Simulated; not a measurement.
Runs of the program on AgRh. Symmetry: P-6m2, No. 187, hexagonal system. The conventional cell has a = 2.778 Å, b = 2.778 Å, c = 4.809 Å, α = 90.00°, β = 90.00°, γ = 120.00°. Around Ag (site symmetry -6m2) lie 6 Ag at 2.78 Å and 6 Rh at 2.89 Å. Rh (site symmetry -6m2) has 6 Rh at 2.78 Å and 6 Ag at 2.89 Å as nearest neighbours. The cell comes from a database or a generator and needn't be the stable form of this composition.

```csv
task,level,cell,k mesh,cutoff (eV),smearing,gap on the mesh (eV),pressure (GPa)
single point,PBEsol,as given,11 × 11 × 6,263,fermi-dirac 0.05 eV,none,-10.6
single point,PBE,as given,11 × 11 × 6,263,gaussian 0.05 eV,none,(a)
single point,PBE,as given,11 × 11 × 6,263,fermi-dirac 0.05 eV,none,-2.3
single point,PBEsol,as given,11 × 11 × 6,263,gaussian 0.02 eV,none,-10.7
phonons,BLYP,"atoms moved at random, drawn with an rms of 0.1 Å",8 × 8 × 5,282,methfessel-paxton 0.2 eV,none,-
```

Alike in all rows: potentials or basis all-electron LAPW, scalar-relativistic; no spin polarisation; basis error allowed 0.001 eV/atom.

Estimate the missing entries.

(a) -2.4.

Caveats: the k mesh is thin for a metal, which can move the energy by tens of meV per atom (some runs); a metal's response needs a denser mesh (some runs).

A k mesh can miss the band edges, and the runs leave out spin-orbit coupling on Ag, Rh.

A gap of «none» marks a metal or a gap under the smearing width.

Not every run made on this cell is shown here.

Wall-clock times: PBEsol single point (2 runs, 2 atoms), 17 to 35 s each; PBE single point (2 runs, 2 atoms), 17 to 96 s each; BLYP phonon run, 9.5 min. They ran on one thread of various AMD EPYC, Arm Neoverse and Intel Xeon processors. Launch command: `dft run input.yaml --threads 1 --pin off --max-ram 3072MiB --backend cpu --events-out ev --progress --plain --runs-dir out`. This isn't a like-for-like benchmark. The hosts were shared, and the program was a development build.
